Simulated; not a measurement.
Runs of the program on NaNiO2. Symmetry: R-3m, No. 166, trigonal system. The conventional cell has a = 2.945 Å, b = 2.945 Å, c = 15.519 Å, α = 90.00°, β = 90.00°, γ = 120.00°. Ni (site symmetry -3m) is surrounded by 6 O at 1.97 Å. Na (site symmetry -3m) is surrounded by 6 O at 2.33 Å. Around O (site symmetry 3m) lie 3 Ni at 1.97 Å. Measurements of this composition are mostly on another form, of space group No. 12.

| task | level | U | hubbard projectors | double counting | gap on the mesh (eV) | pressure (GPa) | moment (μB) | largest force (eV/Å) |
| --- | --- | --- | --- | --- | --- | --- | --- | --- |
| projected density of states | PBEsol+U | Ni d U = 5 eV | ortho-atomic (the default) | fll (the default) | none | 3.0 | 1.00 | 0.19 |
| projected density of states | PBEsol+U | Ni d U = 1 eV | ortho-atomic (the default) | fll (the default) | none | -0.8 | 1.00 | 0.25 |
| projected density of states | PBEsol+U | Ni d U = 2 eV | ortho-atomic (the default) | fll (the default) | none | -0.3 | 1.00 | (b) |
| projected density of states | PBEsol+U | Ni d U = 3 eV | ortho-atomic (the default) | fll (the default) | none | (d) | 1.00 | (a) |
| projected density of states | PBEsol+U | Ni d U = 6 eV | ortho-atomic (the default) | fll (the default) | none | 4.6 | 1.00 | (c) |
| projected density of states | PBEsol+U | Ni d U = 8 eV | ortho-atomic (the default) | fll (the default) | none | 8.0 | 1.00 | 0.67 |
| projected density of states | PBEsol | - | - | - | none | -1.2 | 1.00 | 0.31 |

Alike in all rows: potentials or basis built-in PAW; spin collinear, ferromagnetic start; cell as given; k mesh 10 × 10 × 10; cutoff (eV) 420; smearing fermi-dirac 0.05 eV.

Question: Fill in the values left out.

Answer: (a) 0.08; (b) 0.17; (c) 0.34; (d) 0.5.

Caveats: a cell with one magnetic atom can't hold antiferromagnetic order, which such compounds often take; the PAW data sets come from PBE, with cores solved anew for the run's functional, which leaves a small shift of forces and pressure; the density of states is complete only up to the lowest level of the last band computed; the magnetic or orbital state may not be the lowest (some runs); semilocal functionals often make such compounds metallic where correlation or magnetic order opens a gap, which also shifts bond lengths (some runs).

A k mesh can miss the band edges.

A gap of «none» marks a metal or a gap under the smearing width.

Not every run made on this cell is shown here.

Run times: 7 timed runs behind this (inputs of 4 atoms) took 45 s to 8.1 min of wall time each (median 54 s), on 2 threads of Arm Neoverse N1. Launch command: `dft run input.yaml --threads 2 --pin off --max-ram 5632MiB --backend cpu --events-out ev --progress --plain --runs-dir out`. The hosts were shared, and the program was a development build.
